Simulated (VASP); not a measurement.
**Mn2B: single point with r2SCAN**

Mn2B:

```xyz
6
Lattice="-2.5740 2.5740 2.1040 2.5740 -2.5740 2.1040 2.5740 2.5740 -2.1040" Properties=species:S:1:pos:R:3 pbc="T T T"
Mn    0.8391    3.4131    0.0000
Mn    1.7349    0.8391    0.0000
Mn    1.7349   -0.8391    2.1040
Mn    0.8391    1.7349    2.1040
B     0.0000    0.0000    1.0520
B     0.0000    0.0000    3.1560
```

- Program: VASP 6.6.1
- Task: single point
- Functional: r2SCAN
- Potentials or basis: VASP PAW PBE potentials, release 64 (Mn_pv, B)
- Cutoff: 520 eV
- k mesh: 6 × 6 × 6
- Occupations: gaussian, width 0.1 eV
- Spin: collinear spin, typed start
- Starting moments: [4.0, 4.0, 4.0, 4.0, 0.0, 0.0] μB
- Dipole correction: no
- Further INCAR settings: ALGO = Normal; EDIFF = 1e-06; NBANDS = 42

- Pressure: 0.2 GPa
- Largest force: 0.197 eV/Å
- Band gap on the k mesh: none (metal or under the smearing width)
- Net moment: 7.96 μB per cell
- Site moments: Mn +2.13; B -0.20 μB
- Valence electrons inside the program's atomic spheres: Mn 11.97; B 1.84

Forces in eV/Å, atoms in the order of the input:
```
Mn   0.140  0.140  0.000
Mn  -0.140  0.140  0.000
Mn  -0.140 -0.140  0.000
Mn   0.140 -0.140  0.000
B    0.000  0.000  0.000
B    0.000  0.000  0.000
```

Stress tensor (GPa, compression positive):
```
 0.90  0.00  0.00
 0.00  0.90  0.00
 0.00  0.00 -1.17
```

Levels at points of the mesh, in eV from the Fermi level:
Spin up:
```csv
k point,band 30,band 31,band 32,band 33,band 34,band 35,band 36,band 37
"(0.00, 0.00, 0.00)",-1.06,-0.46,-0.46,0.18,1.12,2.24,2.24,4.09
"(0.50, 0.00, 0.00)",-0.58,-0.39,-0.39,-0.14,-0.14,0.27,0.27,2.85
"(0.50, 0.50, 0.00)",-1.07,-0.58,-0.23,0.10,0.24,1.37,1.93,2.55
"(0.50, 0.50, 0.50)",-1.24,-0.66,0.06,0.06,0.19,0.27,0.27,0.28
```
Spin down:
```tsv
k point	band 23	band 24	band 25	band 26	band 27	band 28
(0.00, 0.00, 0.00)	-2.08	-1.55	0.51	0.94	1.01	1.30
(0.50, 0.00, 0.00)	-1.11	-1.11	-0.66	-0.66	1.32	1.32
(0.50, 0.50, 0.00)	-1.75	-1.22	0.39	0.56	0.79	1.28
(0.50, 0.50, 0.50)	-0.60	-0.43	-0.24	-0.24	0.84	1.16
```

It took 8.5 min on 1 thread of Intel(R) Xeon(R) 6975P-C (Granite Rapids), on a shared host, peak memory 0.27 GiB.

Caveat: the PAW data sets were made with another functional, which shifts forces and pressure a little.
